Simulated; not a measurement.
LaS under changes of volume

One of the cells (25.077 Å³/atom); the others are scaled copies at fixed shape and fractional positions:

```xyz
2
Lattice="0.0000 2.9270 2.9270 2.9270 0.0000 2.9270 2.9270 2.9270 0.0000" Properties=species:S:1:pos:R:3 pbc="T T T"
La    0.0000    0.0000    0.0000
S     2.9270    2.9270    2.9270
```

| Property | Result |
| --- | --- |
| Program | unnamed code |
| Functional | BLYP |
| Dispersion | D3(BJ) |
| Potentials or basis | built-in PAW |
| Cutoff | 420 eV (not typed: the program's choice for these potentials) |
| k mesh | 8 × 8 × 8 |
| Occupations | fermi-dirac, width 0.05 eV |
| Spin | no spin polarisation |

| volume (Å³/atom) | energy over the lowest point (meV/atom) | pressure (GPa) |
| --- | --- | --- |
| 23.572 | 18.87 | 5.1 |
| 24.074 | 6.47 | 2.9 |
| 24.575 | 0.40 | 1.0 |
| 25.077 | 0.00 | -0.7 |
| 25.578 | ? | ? |
| 26.080 | 13.87 | -3.6 |
| 26.581 | 27.11 | -4.8 |

**Question.** What does the run at 25.578 Å³/atom give?

**Answer.** Energy over the lowest point 4.67 meV/atom; pressure -2.2 GPa.

Worked out: A Birch-Murnaghan fit of order 3 (a polynomial in V^(-2/3)) to the other rows has its minimum at 24.86 Å³/atom with B0 = V·E''(V) = 84 GPa and B' = 4.5. It gives 4.66 meV/atom at 25.578 Å³/atom, against the run's 4.67, and -dE/dV = -2.2 GPa, against -2.2.

Energies are extrapolated to zero smearing.

Caveats: pairwise dispersion overbinds metals, which lowers pressure and volume; the PAW data sets come from PBE, with cores solved anew for the run's functional, which leaves a small shift of forces and pressure.

Time and hardware: 7 timed runs behind this (BLYP+D3(BJ) single point; inputs of 2 atoms) needed 0.86 to 1.1 s of wall time each (median 0.9 s), on 2 threads of Arm Neoverse V1. Launch command: `dft run input.yaml --threads 2 --pin off --max-ram 5120MiB --backend cpu --events-out ev --progress --plain --runs-dir out`. The hosts were shared with other jobs. The program was a development build.
